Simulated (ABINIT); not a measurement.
A calculation with ABINIT 10.8.3 (patched build) of RbCl (ASE script, structure typed inline):

run.py

```python
import json, os
import numpy as np
from ase.units import GPa
from ase.calculators.abinit import Abinit, AbinitProfile
from ase import Atoms

atoms = Atoms(['Rb', 'Cl'],
              cell=[[3.93597051, 0.0, 0.0], [0.0, 3.93597051, 0.0], [0.0, 0.0, 3.93597051]],
              scaled_positions=[[0.0, 0.0, 0.0], [0.5, 0.5, 0.5]],
              pbc=True)

profile = AbinitProfile(command='abinit', pp_paths=[os.path.abspath('pseudos')])
params = dict(
    pps='pawxml', xc='PBE',
    ecut=680.2847,
    pawecutdg=1278.9352,
    kptopt=1,
    ngkpt=[7, 7, 7],
    nshiftk=1,
    shiftk=[0.0, 0.0, 0.0],
    ixc=11,
    nband=12,
    occopt=3,
    tsmear=0.05,
    nstep=100,
    tolvrs=1e-09,
    prtwf=0,
    prtden=0,
)

atoms.calc = Abinit(profile=profile, directory='run', **params)
energy = atoms.get_potential_energy()
forces = atoms.get_forces()
stress = atoms.get_stress()
print(f'energy {energy:.6f} eV')
print('forces (eV/A)')
print(np.round(forces, 5))
print('stress (GPa, Voigt, tension positive)', np.round(stress / GPa, 4))
json.dump(dict(energy=energy, forces=forces.tolist(), stress=stress.tolist(), cell=atoms.cell.tolist(), frac=atoms.get_scaled_positions(wrap=False).tolist()), open('results.json', 'w'))
```

Potentials or basis: JTH PAW PBE v2.0.

Run with:

```console
$ python run.py
```

Measurements of this composition are mostly on another form, of space group No. 225.

Question: Write the same calculation in another form: native input, structure typed inline.

Answer: As run:

run.abi

```
# Pseudopotentials
pp_dirpath "./"
pseudos "Rb.GGA_PBE-JTH.xml, Cl.GGA_PBE-JTH.xml"

# Structure
acell 3*1.0 Angstrom
rprim
     3.9359705100     0.0000000000     0.0000000000
     0.0000000000     3.9359705100     0.0000000000
     0.0000000000     0.0000000000     3.9359705100
ntypat 2
znucl 37 17
natom 2
typat 1 2
xcart
     0.0000000000     0.0000000000     0.0000000000
     1.9679852550     1.9679852550     1.9679852550 Angstrom

# Plane-wave basis
ecut 25.0
pawecutdg 47.0

# k points
kptopt 1
ngkpt 7 7 7
nshiftk 1
shiftk 0.0 0.0 0.0

# Exchange and correlation
ixc 11

# Bands and occupations
nband 12
occopt 3
tsmear 0.05 eV

# SCF cycle
nstep 100
tolvrs 1.0e-9

# Output
iomode 3
prtwf 0
prteig 0
prtebands 0
enunit 1
prtden 1
prtvha 1
prtvclmb 1
prtpot 1
```

Potentials or basis: JTH PAW PBE v2.0.

Command:

```console
$ abinit run.abi > log 2>&1
```

Both were run:

|  | ASE script, structure typed inline | native input, structure typed inline |
| --- | --- | --- |
| Pressure | 1.0 GPa | 1.0 GPa |
| Band gap on the k mesh | 4.98 eV, indirect (least direct gap 5.05 eV) | 4.98 eV, indirect (least direct gap 5.05 eV) |
| Valence electrons inside the program's atomic spheres | Rb 6.90; Cl 4.37 | Rb 6.90; Cl 4.37 |

Keys that steer only the numerical path or the files written may differ.

Caveat: an odd mesh through Γ misses points on the zone boundary, where band edges often lie.

Two timed runs behind this (PBE single point; inputs of 2 atoms) took 16 s of wall time each, on one thread of Arm Neoverse V2. The hosts were shared with other jobs.
